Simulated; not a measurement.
Na2CO3 (C2/m) from a database of computed structures, relaxed with r2SCAN. It is monoclinic, C2/m (No. 12); conventional cell a = 8.811 Å, b = 5.276 Å, c = 5.951 Å, β = 103.1°, 11.23 Å³ an atom. Around Na lie 9 O at 2.53–2.83 Å; around Na lie 6 O at 2.32–2.33 Å; around Na lie 6 O at 2.28–2.39 Å; around C lie 3 O at 1.29 Å; around O lie 1 C at 1.29 Å and 5 Na at 2.32–2.70 Å; around O lie 1 C at 1.29 Å and 5 Na at 2.28–2.83 Å.

The questions ask for values computed with an electronic-structure code on this geometry. The values are computed, spin-unpolarised, and not measurements.

Given (6×6×4 mesh): The PBE gap is indirect, 4.18 eV (A to Γ), below the direct gap of 4.23 eV at Γ.

**Question.** Estimate the gap with r2SCAN on 6×6×4.

**Answer.** The r2SCAN gap is indirect, 4.84 eV (A to Γ), below the direct gap of 4.89 eV at Γ. The gap differs by +0.66 eV from PBE's.

**Question.** How does the gap change from PBE to HSE06 (4×4×4)?

**Answer.** With HSE06 the valence top lies at A and the conduction bottom at Γ, 6.01 eV higher; the smallest vertical gap, at Γ, is 6.06 eV. The gap differs by +1.83 eV from PBE's.

**Question.** Estimate the gap with PBE0 on 4×4×4.

**Answer.** With PBE0 the valence top lies at A and the conduction bottom at Γ, 6.77 eV higher; the smallest vertical gap, at Γ, is 6.82 eV. The gap differs by +2.59 eV from PBE's.

**Question.** What are ε∞ and the Born charges with r2SCAN?

**Answer.** ε∞: a tensor with principal values 1.99, 2.40, 2.42. Born charges, averaged over directions: Na +1.07 to +1.12, C +1.98, O -1.39 e. The program notes that the ground state's band table doesn't vouch for all the bands that the response reads.

**Question.** What do these levels agree on?

**Answer.** r2SCAN covers 36 % of the step from PBE to HSE06. Among these functionals the gap stays indirect.

The meshes of the hybrids are coarse, so their gaps aren't converged to the digits shown.

Cost: 7 timed runs behind this (inputs of 12 atoms) took 16 s to 3.7 min of wall time each (median 1.9 min), on one NVIDIA H100 GPU, with 2 threads of AMD EPYC 7R13 (Zen 3). Of these: PBE band structure, 16 s; r2SCAN single point, 18 s; r2SCAN relaxation, 76 s; PBE relaxation, 1.9 min; HSE06 single point, 3.2 min; PBE0 single point, 3.7 min. The times give a sense of scale, and aren't a controlled comparison. The hosts were shared with other jobs. The program was a development build.
